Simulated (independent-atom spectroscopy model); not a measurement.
Simulated ion backscattering from a thin film (Rutherford cross sections with L'Ecuyer screening, mean atomic weights, no energy loss or resonances); ideal resolution, and atoms about as light as the ion give no peak. Conditions: 2.3 MeV ⁴He ions, scattering angle 160°.

Question: Every element of the compound shows at least one peak. Which elements are present, and in what ratio?

| energy (keV) | relative intensity |
| --- | --- |
| 853 | 13.1 |
| 1413 | 28.6 |
| 1627 | 100.0 |

In this model the signal per atom, relative to the largest, is 0.131 for the peak at 853, 0.573 for the peak at 1413, 1.00 for the peak at 1627.

Answer: Sc₂SO₂. Assignments: 853 O, 1413 S, 1627 Sc. Intensity over signal per atom gives O 13.1/0.131 ≈ 100, S 28.6/0.573 ≈ 50, Sc 100.0/1.00 ≈ 100, in the ratio 2 : 1 : 2.
